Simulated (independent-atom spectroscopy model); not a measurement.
# ZrRu: microprobe k-ratios

Material: ZrRu, density 9.302 g/cm³ (from a cell in the Crystallography Open Database). k-ratios are calculated against notional pure-element standards by Monte Carlo with 8000 tracks; absorption is included, secondary fluorescence is not, and H to Be give no line.

Input settings:

```yaml
task: "epma"
elements: ["Zr", "Ru"]
counts: [1, 1]
density: 9.302   # g/cm^3
beam_energy: 5.0   # keV
take_off_angle: 40   # deg
```

Beam 5 keV at normal incidence, take-off angle 40°.

```csv
line,mass share (%),k-ratio,k / mass fraction,escaping fraction,mean depth (nm)
Zr Lα,47.4,0.479,1.01,0.97,26
Ru Lα,52.6,0.503,0.96,0.95,22
```

Run: 0.14 s of CPU time on 1 thread of Intel(R) Xeon(R) Processor @ 2.60GHz (shared host), peak memory 0.87 GiB. The time includes the standards where they had not yet been cached.
